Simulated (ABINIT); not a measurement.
# NbB2 (P6/mmm) in ABINIT: notebook

One crystal, NbB2, is run at these levels: SCAN, TB-mBJ; tasks: band structure.

Everything below comes from runs of ABINIT 10.8.3 (patched build). Logs are shortened: lines on timing, memory, paths and dates and some standing lists are left out, and cuts for length are marked. The log counts tension as positive stress, the text compression.

### Step 1. The structure

Symmetry: P6/mmm, No. 191, hexagonal system. The conventional cell has a = 3.086 Å, b = 3.086 Å, c = 3.306 Å, α = 90.00°, β = 90.00°, γ = 120.00°. Nb (site symmetry 6/mmm) has 12 B at 2.43 Å as nearest neighbours. Around B (site symmetry -6m2) lie 3 B at 1.78 Å.

### Step 2. Band structure, SCAN

File run.abi:

```
# Datasets: ground state, then fixed potential
ndtset 2

# Pseudopotentials
pp_dirpath "./"
pseudos "Nb.GGA_PBE-JTH.xml, B.GGA_PBE-JTH.xml"

# Structure
acell 3*1.0
rprim
     5.8316948206     0.0000000000     0.0000000000
    -2.9158474103     5.0503958618     0.0000000000
     0.0000000000     0.0000000000     6.2474345680
ntypat 2
znucl 41 5
natom 3
typat 1 2 2
xcart
     0.0000000000     0.0000000000     0.0000000000
     2.9158474106     1.6834652871     3.1237172840
    -0.0000000003     3.3669305747     3.1237172840

# Plane-wave basis
ecut 19.0
pawecutdg 38.0

# Exchange and correlation
ixc -263267
usekden 1
pawxcdev 0

# Bands and occupations
occopt 3
tsmear 0.05 eV

# SCF cycle
nstep 100

# Output
iomode 3
prtwf 0
prteig 0
prtebands 0
prtden1 1
prtkden1 1

# Dataset 1
kptopt1 1
ngkpt1 10 10 8
nshiftk1 1
shiftk1 0.0 0.0 0.0
nband1 14
tolvrs1 1.0e-7

# Dataset 2: bands along G-M-K-G-A-L-H-A
iscf2 -2
getden2 1
getkden2 1
nband2 20
nbdbuf2 4
tolwfr2 1.0e-11
kptopt2 -7
ndivsm2 5
prteig2 1
prtvol2 -3
kptbounds2
     0.0000000000     0.0000000000     0.0000000000
     0.5000000000     0.0000000000     0.0000000000
     0.3333333333     0.3333333333     0.0000000000
     0.0000000000     0.0000000000     0.0000000000
     0.0000000000     0.0000000000     0.5000000000
     0.5000000000     0.0000000000     0.5000000000
     0.3333333333     0.3333333333     0.5000000000
     0.0000000000     0.0000000000     0.5000000000
```

Potentials or basis: JTH PAW PBE v2.0.

Launch:

```bash
> abinit run.abi > log 2>&1
```

run.abo:

```text
.Version 10.8.3 of ABINIT
 DATASET    1 : space group P6/m m m (#191); Bravais hP (primitive hexag.)
================================================================================
 Values of the parameters that define the memory need for DATASET  1.
     intxc =       0    ionmov =       0      iscf =      17    lmnmax =      18
     lnmax =       6     mgfft =      27  mpssoang =       3    mqgrid =    3001
     natom =       3  nloc_mem =       2    nspden =       1   nspinor =       1
    nsppol =       1      nsym =      24    n1xccc =       1    ntypat =       2
    occopt =       3   xclevel =       2
       mpw =         746          nfft =       15552          nkpt =          70
 PAW method is used; the additional fine FFT grid is defined by:
   mgfftf=        36    nfftf =     46656
================================================================================
================================================================================

 DATASET    2 : space group P6/m m m (#191); Bravais hP (primitive hexag.)
================================================================================
 Values of the parameters that define the memory need for DATASET  2.
     intxc =       0    ionmov =       0      iscf =      -2    lmnmax =      18
     lnmax =       6     mgfft =      27  mpssoang =       3    mqgrid =    3001
     natom =       3  nloc_mem =       2    nspden =       1   nspinor =       1
    nsppol =       1      nsym =      24    n1xccc =       1    ntypat =       2
    occopt =       3   xclevel =       2
       mpw =         744          nfft =       15552          nkpt =          56
 PAW method is used; the additional fine FFT grid is defined by:
   mgfftf=        36    nfftf =     46656
================================================================================
================================================================================

--------------------------------------------------------------------------------
------------- Echo of variables that govern the present computation ------------
--------------------------------------------------------------------------------
 -outvars: echo values of preprocessed input variables --------
            acell      1.0000000000E+00  1.0000000000E+00  1.0000000000E+00 Bohr
              amu      9.29063800E+01  1.08110000E+01
             ecut      1.90000000E+01 Hartree
           getden1          0
           getden2          1
          getkden1          0
          getkden2          1
             iscf1         17
             iscf2         -2
              ixc     -263267
           jdtset        1    2
           kptopt1          1
           kptopt2         -7
         kptrlatt       10    0    0      0   10    0      0    0    8
          kptrlen1     4.99794765E+01
          kptrlen2     3.00000000E+01
            natom           3
            nband1         14
            nband2         20
           nbdbuf1          0
           nbdbuf2          4
           ndtset           2
           ndivsm1          0
           ndivsm2          5
            ngfft          24      24      27
          ngfftdg          36      36      36
             nkpt1         70
             nkpt2         56
            nstep         100
             nsym          24
           ntypat           2
           occopt           3
        pawecutdg      3.80000000E+01 Hartree
         pawxcdev           0
        prtebands           0
           prteig1          0
           prteig2          1
          prtkden           1
           prtvol1          0
           prtvol2         -3
            prtwf           0
            rprim      5.8316948206E+00  0.0000000000E+00  0.0000000000E+00
                      -2.9158474103E+00  5.0503958618E+00  0.0000000000E+00
                       0.0000000000E+00  0.0000000000E+00  6.2474345680E+00
           shiftk1     0.00000000E+00  0.00000000E+00  0.00000000E+00
           shiftk2     5.00000000E-01  5.00000000E-01  5.00000000E-01
          spgroup         191
           tolvrs1     1.00000000E-07
           tolvrs2     0.00000000E+00
           tolwfr1     0.00000000E+00
           tolwfr2     1.00000000E-11
           tsmear      1.83746611E-03 Hartree
            typat      1  2  2
          usekden           1
[... 249 lines left out ...]
 Unit cell volume ucvol=  1.8400174E+02 bohr^3
 Angles (23,13,12)=  9.00000000E+01  9.00000000E+01  1.20000000E+02 degrees

 Coarse grid specifications (used for wave-functions):

 getcut: wavevector=  0.0000  0.0000  0.0000  ngfft=  24  24  27
         ecut(hartree)=     19.000   => boxcut(ratio)=   2.09737

 Fine grid specifications (used for densities):

 getcut: wavevector=  0.0000  0.0000  0.0000  ngfft=  36  36  36
         ecut(hartree)=     38.000   => boxcut(ratio)=   2.07656
--------------------------------------------------------------------------------

================================================================================
 Non-SCF case, kpt    1 (  0.00000  0.00000  0.00000), residuals and eigenvalues=
  5.17E-12  1.31E-12  3.45E-12  1.11E-12  9.64E-12  2.79E-12  7.23E-12  2.26E-12
  5.39E-12  7.46E-12  5.12E-13  4.14E-12  5.50E-12  9.25E-12  2.96E-12  2.67E-12
  3.32E-11  1.42E-11  6.10E-08  2.68E-05
 -1.5675E+00 -6.6532E-01 -6.4743E-01 -6.4743E-01 -3.9347E-03  3.8278E-01
  3.8278E-01  3.8492E-01  4.3257E-01  6.0198E-01  6.0198E-01  6.7310E-01
  6.7310E-01  7.2401E-01  7.2665E-01  7.2665E-01  8.5927E-01  8.9775E-01
  1.1486E+00  1.1486E+00
 Non-SCF case, kpt    2 (  0.05556  0.00000  0.00000), residuals and eigenvalues=
  4.21E-12  5.31E-12  8.61E-12  4.32E-12  3.37E-12  1.93E-12  5.59E-12  7.39E-12
  2.46E-12  3.21E-12  8.39E-12  8.24E-12  4.89E-12  8.45E-12  6.85E-12  6.75E-12
[... 423 lines left out ...]
  1.17E-12  1.93E-12  7.98E-12  4.69E-12  3.74E-12  6.25E-13  8.25E-13  1.80E-12
  5.08E-12  7.79E-12  2.89E-08  1.90E-05
 -1.5664E+00 -6.7957E-01 -6.4726E-01 -6.4649E-01  8.5617E-02  2.2328E-01
  4.4037E-01  4.4321E-01  4.9925E-01  5.1140E-01  5.1698E-01  5.1866E-01
  5.8073E-01  7.3308E-01  8.5151E-01  9.4835E-01  9.8829E-01  9.9996E-01
  1.1431E+00  1.2975E+00
 Non-SCF case, kpt   56 (  0.00000  0.00000  0.50000), residuals and eigenvalues=
  5.25E-12  4.25E-12  3.91E-12  9.12E-12  1.55E-12  5.28E-12  9.37E-12  6.48E-12
  3.78E-12  3.16E-12  4.47E-12  3.70E-12  1.93E-12  2.43E-12  3.33E-12  1.23E-12
  2.57E-12  7.59E-12  2.85E-08  1.17E-04
 -1.5665E+00 -6.7980E-01 -6.4627E-01 -6.4627E-01  8.5199E-02  2.1940E-01
  4.7147E-01  4.7147E-01  4.8796E-01  4.8796E-01  5.0788E-01  5.0788E-01
  5.7917E-01  7.2133E-01  8.4644E-01  9.5828E-01  9.8801E-01  9.8801E-01
  1.1497E+00  1.3298E+00

Result for kinetic energy density :

--------------------------------------------------------------------------------
 Total kinetic energy density [Ha/Bohr^3]
)     Maximum=    1.2738E+00  at reduced coord.    0.0000    0.0000    0.0000
)     Minimum=    1.3125E-02  at reduced coord.    0.6667    0.3333    0.0000
   Integrated=    1.6792E+01
--------------------------------------------------------------------------------

--- !ResultsGS
iteration_state: {dtset: 2, }
comment   : Summary of ground state results
lattice_vectors:
- [  5.8316948,   0.0000000,   0.0000000, ]
- [ -2.9158474,   5.0503959,   0.0000000, ]
- [  0.0000000,   0.0000000,   6.2474346, ]
lattice_lengths: [   5.83169,    5.83169,    6.24743, ]
lattice_angles: [ 90.000,  90.000, 120.000, ] # degrees, (23, 13, 12)
lattice_volume:   1.8400174E+02
convergence: {deltae:  0.000E+00, res2:  0.000E+00, residm:  9.997E-12, diffor:  0.000E+00, }
etotal    :  -4.96845413E+01
entropy   :   0.00000000E+00
fermie    :   5.51908939E-01
cartesian_stress_tensor: null
pressure_GPa: null
xred      :
- [  0.0000E+00,   0.0000E+00,   0.0000E+00, Nb]
- [  6.6667E-01,   3.3333E-01,   5.0000E-01,  B]
- [  3.3333E-01,   6.6667E-01,   5.0000E-01,  B]
cartesian_forces: null
force_length_stats: {min: null, max: null, mean: null, }
...

 Integrated electronic density in atomic spheres:
 ------------------------------------------------
 Atom  Sphere_radius  Integrated_density
    1        2.22094         10.25243206
    2        1.70617          1.89797582
    3        1.70617          1.89797582

================================================================================

 ----iterations are completed or convergence reached----

 Mean square residual over all n,k,spin=   45.522E-13; max=  99.975E-13
 reduced coordinates (array xred) for    3 atoms
       0.000000000000      0.000000000000      0.000000000000
       0.666666666667      0.333333333333      0.500000000000
       0.333333333333      0.666666666667      0.500000000000

 cartesian coordinates (angstrom) at end:
    1      0.00000000000000     0.00000000000000     0.00000000000000
    2      1.54299999895450     0.89085146476343     1.65299999887520
    3      0.00000000000000     1.78170292952686     1.65299999887520
 length scales=  1.000000000000  1.000000000000  1.000000000000 bohr
              =  0.529177210544  0.529177210544  0.529177210544 angstroms
 Eigenvalues (hartree) for nkpt=  56  k points:
 kpt#   1, nband= 20, wtk=  1.00000, kpt=  0.0000  0.0000  0.0000 (reduced coord)
  -1.56746   -0.66532   -0.64743   -0.64743   -0.00393    0.38278    0.38278    0.38492
   0.43257    0.60198    0.60198    0.67310    0.67310    0.72401    0.72665    0.72665
   0.85927    0.89775    1.14860    1.14861
 kpt#   2, nband= 20, wtk=  1.00000, kpt=  0.0556  0.0000  0.0000 (reduced coord)
  -1.56735   -0.66516   -0.64840   -0.64765   -0.00145    0.37631    0.38351    0.38695
   0.42823    0.60070    0.60823    0.65673    0.66053    0.73379    0.73966    0.74548
   0.84977    0.90167    1.15363    1.16491
 kpt#   3, nband= 20, wtk=  1.00000, kpt=  0.1111  0.0000  0.0000 (reduced coord)
  -1.56703   -0.66471   -0.65118   -0.64827    0.00588    0.35889    0.38540    0.39242
   0.41720    0.59711    0.62424    0.62856    0.64201    0.75784    0.76186    0.78288
   0.82782    0.91222    1.16843    1.20771
 kpt#   4, nband= 20, wtk=  1.00000, kpt=  0.1667  0.0000  0.0000 (reduced coord)
  -1.56653   -0.66402   -0.65537   -0.64921    0.01773    0.33448    0.38765    0.39930
   0.40318    0.59180    0.60373    0.62883    0.64319    0.77238    0.80107    0.80590
   0.82774    0.92502    1.19217    1.26630
 kpt#   5, nband= 20, wtk=  1.00000, kpt=  0.2222  0.0000  0.0000 (reduced coord)
[... 193 lines left out ...]
   0.45371    0.53879    0.57988    0.59299    0.59756    0.79797    0.88190    0.90824
   0.99915    1.05961    1.08958    1.20431
 kpt#  54, nband= 20, wtk=  1.00000, kpt=  0.0667  0.0667  0.5000 (reduced coord)
  -1.56607   -0.67889   -0.65006   -0.64715    0.08690    0.23458    0.40150    0.41147
   0.47846    0.52182    0.54991    0.55767    0.58537    0.76233    0.86510    0.92984
   0.99049    1.02519    1.12327    1.24848
 kpt#  55, nband= 20, wtk=  1.00000, kpt=  0.0333  0.0333  0.5000 (reduced coord)
  -1.56641   -0.67957   -0.64726   -0.64649    0.08562    0.22328    0.44037    0.44321
   0.49925    0.51140    0.51698    0.51866    0.58073    0.73308    0.85151    0.94835
   0.98829    0.99996    1.14310    1.29749
 kpt#  56, nband= 20, wtk=  1.00000, kpt=  0.0000  0.0000  0.5000 (reduced coord)
  -1.56653   -0.67980   -0.64627   -0.64627    0.08520    0.21940    0.47147    0.47147
   0.48796    0.48796    0.50788    0.50788    0.57917    0.72133    0.84644    0.95828
   0.98801    0.98801    1.14967    1.32983

== END DATASET(S) ==============================================================
================================================================================

 -outvars: echo values of variables after computation  --------
            acell      1.0000000000E+00  1.0000000000E+00  1.0000000000E+00 Bohr
           etotal1    -4.9684541288E+01
            fcart1     2.4625387585E-28  4.2652422453E-28 -0.0000000000E+00
                      -1.2312693793E-28  4.4785043576E-27 -0.0000000000E+00
                      -1.2312693793E-28 -4.9050285821E-27 -0.0000000000E+00
            rprim      5.8316948206E+00  0.0000000000E+00  0.0000000000E+00
                      -2.9158474103E+00  5.0503958618E+00  0.0000000000E+00
                       0.0000000000E+00  0.0000000000E+00  6.2474345680E+00
           strten1    -7.8195416289E-05 -7.8195416514E-05 -1.0243080030E-04
                       0.0000000000E+00  0.0000000000E+00  0.0000000000E+00
           xangst      0.0000000000E+00  0.0000000000E+00  0.0000000000E+00
                       1.5429999990E+00  8.9085146476E-01  1.6529999989E+00
                       2.1231492239E-17  1.7817029295E+00  1.6529999989E+00
             xred      0.0000000000E+00  0.0000000000E+00  0.0000000000E+00
                       6.6666666667E-01  3.3333333333E-01  5.0000000000E-01
                       3.3333333333E-01  6.6666666667E-01  5.0000000000E-01
 Calculation completed.
```

It took 1.9 min on 1 thread of Arm Neoverse V1, shared host; peak memory 0.13 GiB.

Results:

- Free energy: -1351.9852 eV
- Pressure: 2.5 GPa
- Band gap on the k mesh: none (metal or under the smearing width)

Levels at the corners of the path, in eV from the Fermi level:
```tsv
point	band 6	band 7	band 8	band 9	band 10	band 11	band 12	band 13
Γ	-4.60	-4.60	-4.54	-3.25	1.36	1.36	3.30	3.30
M	-10.43	-5.44	-4.66	-4.51	0.37	1.94	2.82	3.40
K	-9.71	-8.90	-3.93	-3.93	0.05	0.05	1.18	7.83
Γ	-4.60	-4.60	-4.54	-3.25	1.36	1.36	3.30	3.30
A	-9.05	-2.19	-2.19	-1.74	-1.74	-1.20	-1.20	0.74
L	-8.67	-6.59	-6.12	-3.58	2.35	3.19	3.84	5.27
H	-10.78	-6.51	-4.54	-4.54	2.43	4.85	4.85	5.42
A	-9.05	-2.19	-2.19	-1.74	-1.74	-1.20	-1.20	0.74
```

Caveat: totals of a meta-GGA on PAW files have another zero than those of a GGA; the PAW data sets were made with another functional, which shifts forces and pressure a little; the atomic spheres overlap.

### Step 3. Band structure, TB-mBJ

run.abi, as its differences from that of step 2:

```diff
@@ -27,3 +27,3 @@
 # Exchange and correlation
-ixc -263267
+ixc -208012
 usekden 1
@@ -37,2 +37,5 @@
 nstep 100
+diemix 0.3
+optforces 0
+optstress 0
```

Potentials or basis: JTH PAW PBE v2.0.

Launch:

```bash
> abinit run.abi > log 2>&1
```

Wall time 4.4 min (1 thread of Arm Neoverse V1, shared host); peak memory 0.13 GiB.

The run converged. Its results:

| Quantity | Value |
| --- | --- |
| Band gap on the k mesh | none (metal or under the smearing width) |

Levels at the corners of the path, in eV from the Fermi level:
| point | band 5 | band 6 | band 7 | band 8 | band 9 | band 10 | band 11 | band 12 | band 13 | band 14 |
| --- | --- | --- | --- | --- | --- | --- | --- | --- | --- | --- |
| Γ | -14.45 | -4.40 | -4.40 | -4.20 | -2.99 | 1.19 | 1.19 | 3.12 | 3.12 | 4.62 |
| M | -10.61 | -9.96 | -5.21 | -4.39 | -4.29 | 0.25 | 2.04 | 2.53 | 3.16 | 6.36 |
| K | -9.26 | -9.26 | -8.50 | -3.77 | -3.77 | 0.07 | 0.07 | 1.11 | 7.58 | 7.58 |
| Γ | -14.45 | -4.40 | -4.40 | -4.20 | -2.99 | 1.19 | 1.19 | 3.12 | 3.12 | 4.62 |
| A | -12.17 | -8.45 | -2.04 | -2.04 | -1.75 | -1.75 | -1.19 | -1.19 | 0.67 | 4.79 |
| L | -11.55 | -8.28 | -6.34 | -5.73 | -3.18 | 2.13 | 2.88 | 3.87 | 4.98 | 5.00 |
| H | -10.34 | -10.34 | -6.19 | -4.18 | -4.18 | 2.20 | 4.57 | 4.57 | 5.15 | 5.15 |
| A | -12.17 | -8.45 | -2.04 | -2.04 | -1.75 | -1.75 | -1.19 | -1.19 | 0.67 | 4.79 |

Caveat: the constant c of TB-mBJ comes from the pseudo density here, which moves gaps by up to 0.3 eV between sets of potentials; the PAW data sets were made with another functional, which shifts forces and pressure a little; the atomic spheres overlap.
